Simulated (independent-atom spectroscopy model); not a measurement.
Simulated without chemical shifts from Dirac-Slater cross sections, dipole angular factors and TPP-2M paths; analyser transmission is flat. The TPP-2M gap parameter is set to 0, which shortens the paths if the solid is an insulator. Listed are full shells bound by more than 14 eV, with kinetic energy above 150 eV and area above 1 % of the strongest (a doublet is listed only if both partners pass the cuts on binding and kinetic energy, and then whole if its stronger partner passes 1 %); Auger lines and the 2s levels of N, O and F are left out, and shallow levels are bands in real solids. Conditions: photon energy 1486.7 eV, 54.7° between source and analyser; density 3.951 g/cm³.

Q: Every element of the compound shows at least one peak. Which elements are present, and in what ratio?

```csv
binding energy (eV),relative intensity
22.7,1.3
31.4,19.0
33.6,15.0
36.8,2.8
45.3,1.3
75.6,1.3
77.5,21.2
79.8,14.7
161.3,16.7
162.5,14.3
163.6,7.3
172.4,8.2
230.9,18.1
232.3,6.7
243.5,29.9
255.9,20.5
423.6,14.3
490.4,5.5
594.1,4.4
726.6,100.0
740.5,68.2
1003.0,35.7
1071.0,14.9
1211.0,7.9
```

In this model the signal per atom, relative to the largest, is 1.00 for the peak at 726.6, 0.599 for the peak at 243.5, 0.0903 for the peak at 230.9.

A: Cs₂WS₄. Assignments: 22.7 Cs 5s, 31.4 W 4f7/2, 33.6 W 4f5/2, 36.8 W 5p3/2, 45.3 W 5p1/2, 75.6 W 5s, 77.5 Cs 4d5/2, 79.8 Cs 4d3/2, 161.3 Cs 4p3/2, 162.5 S 2p3/2, 163.6 S 2p1/2, 172.4 Cs 4p1/2, 230.9 S 2s, 232.3 Cs 4s, 243.5 W 4d5/2, 255.9 W 4d3/2, 423.6 W 4p3/2, 490.4 W 4p1/2, 594.1 W 4s, 726.6 Cs 3d5/2, 740.5 Cs 3d3/2, 1003.0 Cs 3p3/2, 1071.0 Cs 3p1/2, 1211.0 Cs 3s. Intensity over signal per atom gives Cs 100.0/1.00 ≈ 100, W 29.9/0.599 ≈ 50, S 18.1/0.0903 ≈ 200, in the ratio 2 : 1 : 4.
